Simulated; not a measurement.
Property card for Ta₂CS₂

Level of theory: DFT r2SCAN, scalar-relativistic, plane waves, PAW.

Settings: cutoff 500 eV, Γ-centred mesh 12×12×4 on the computed 5-atom cell, Gaussian smearing of 0.10 eV; no spin polarisation.

The structure is relaxed at this level of theory with its symmetry kept. Whether it is the stable form of this composition wasn't checked.

```cif
data_structure
_symmetry_space_group_name_H-M 'P 1'
_symmetry_Int_Tables_number 1
_cell_length_a 3.2857
_cell_length_b 3.2857
_cell_length_c 8.8657
_cell_angle_alpha 90.000
_cell_angle_beta 90.000
_cell_angle_gamma 120.000
_cell_volume 82.89
loop_
_atom_site_label
_atom_site_type_symbol
_atom_site_fract_x
_atom_site_fract_y
_atom_site_fract_z
_atom_site_occupancy
Ta1 Ta 0.66667 0.33333 0.86684 1
Ta2 Ta 0.33333 0.66667 0.13316 1
C1 C 0.00000 0.00000 0.00000 1
S1 S 0.33333 0.66667 0.68602 1
S2 S 0.66667 0.33333 0.31398 1
```

(1) Formation energy from the elements' standard states (uncorrected)?

(2) Density of states at the Fermi level?

(3) Löwdin character within 0.5 eV of the Fermi level?

(4) Bader charges (e)?

Spin-orbit coupling is left out, which matters for the bands of heavy elements. Each cell of Ta2CS2 holds layers, and where no dispersion correction was added their binding is poorly described.

Results:

(1) -1.062 eV/atom.

(2) 1.21 states/eV per cell.

(3) Ta 5d 59 %, S 3p 30 %, C 2p 8 %.

(4) Ta (2 in the cell) 1.95, C (1 in the cell) -2.05, S (2 in the cell) -0.92.

Cost: 9 of the runs behind this took 5.5 s to 2.6 min of wall time each (median 2 min), on 1 to 10 threads of Intel Xeon Platinum 8259CL (Skylake/Cascade Lake), where recorded. For example: r2SCAN cell relaxation, 1.8 min on one thread; r2SCAN fixed-volume relaxation (4 runs), 2 to 2.6 min each on one thread. The times give a sense of scale, and aren't a controlled comparison. Some hosts were shared, so the times are rough. The program was a development build.
